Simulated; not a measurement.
**SiO2: the effect of functional**

The system is SiO2.

```
Si O
1.0
     5.06052    0.00000    0.00000
    -2.53026    4.38254    0.00000
     0.00000    0.00000    5.54135
Si O
3 6
Direct
  0.50000 0.00000 0.00000
  0.50000 0.50000 0.66667
  0.00000 0.50000 0.33333
  0.20861 0.79139 0.16667
  0.20861 0.41721 0.50000
  0.41721 0.20861 0.83333
  0.79139 0.20861 0.16667
  0.79139 0.58279 0.50000
  0.58279 0.79139 0.83333
```

The cell comes from a database or a generator and needn't be the stable form of this composition.

Alike in all runs:

* Program: an electronic-structure code
* Task: projected density of states
* Potentials or basis: built-in PAW
* k mesh: 6 × 6 × 5
* Occupations: fermi-dirac, width 0.05 eV
* Spin: no spin polarisation

```csv
functional,cutoff,gap on the mesh (eV),pressure (GPa),largest force (eV/Å)
LDA,420 eV (not typed: the program's choice for these potentials),5.44,-1.7,0.02
PBEsol,420 eV (not typed: the program's choice for these potentials),?,?,?
r2SCAN,500 eV (not typed: the program's choice for these potentials),6.30,0.1,0.03
```

Q: What does the run with functional PBEsol give?

A: gap on the mesh 5.62 eV; pressure 2.4 GPa; largest force 0.16 eV/Å.

Caveats: odd divisions of the mesh miss points on the zone boundary, where band edges often lie, so the gap on the mesh can be too wide; the PAW data sets come from PBE, with cores solved anew for the run's functional, which leaves a small shift of forces and pressure.

A k mesh can miss the band edges.

Cost: 3 timed runs behind this (inputs of 9 atoms) took 9.2 to 16 s of wall time each, on 4 threads of Arm Neoverse V2. Launch command: `dft run input.yaml --threads 4 --pin off --max-ram 11264MiB --backend cpu --events-out ev --progress --plain --runs-dir out`. The hosts were shared, so the times are rough. The program was a development build.
